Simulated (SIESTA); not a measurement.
BaO in SIESTA: the effect of basis

BaO:

```
Ba O
1.0
     0.00000    2.75000    2.75000
     2.75000    0.00000    2.75000
     2.75000    2.75000    0.00000
Ba O
1 1
Direct
  0.00000 0.00000 0.00000
  0.50000 0.50000 0.50000
```

Alike in all runs:

```yaml
Program: SIESTA 5.4.2
Task: band structure
Functional: PBE
Potentials_or_basis: PseudoDojo 0.4 standard (PBE files)
Grid_cutoff: 800 Ry
Energy_shift: 0.003 Ry
k_mesh: 8 × 8 × 8
Occupations: fermi-dirac, width 0.05 eV
Spin: no spin polarisation
```

Question: One run gave: gap on the mesh 1.56 eV; pressure 5.3 GPa. Which basis did it use?
A. DZP
B. TZDP
C. DZDP
D. SZP
E. TZP

Answer: D.

```tsv
basis	gap on the mesh (eV)	pressure (GPa)
SZP	1.56	5.3
DZP	1.88	4.1
DZDP	1.91	4.5
TZP	1.89	4.1
TZDP	1.91	4.5
```

Caveats: this set's barium file shifts pressures by up to 1 GPa against other sets; spin-orbit coupling is left out, which moves the levels of the heavy elements; the basis of atomic orbitals isn't converged, which shifts pressures, moduli and gaps.

Time and hardware: 5 timed runs behind this (PBE band structure; inputs of 2 atoms) took 28 to 64 s of wall time each (median 42 s), on one thread of Intel Xeon 6975P-C (Granite Rapids). Launch command of the longest: `siesta < BaO.fdf > BaO.out 2>&1`. The hosts were shared, so the times are rough.
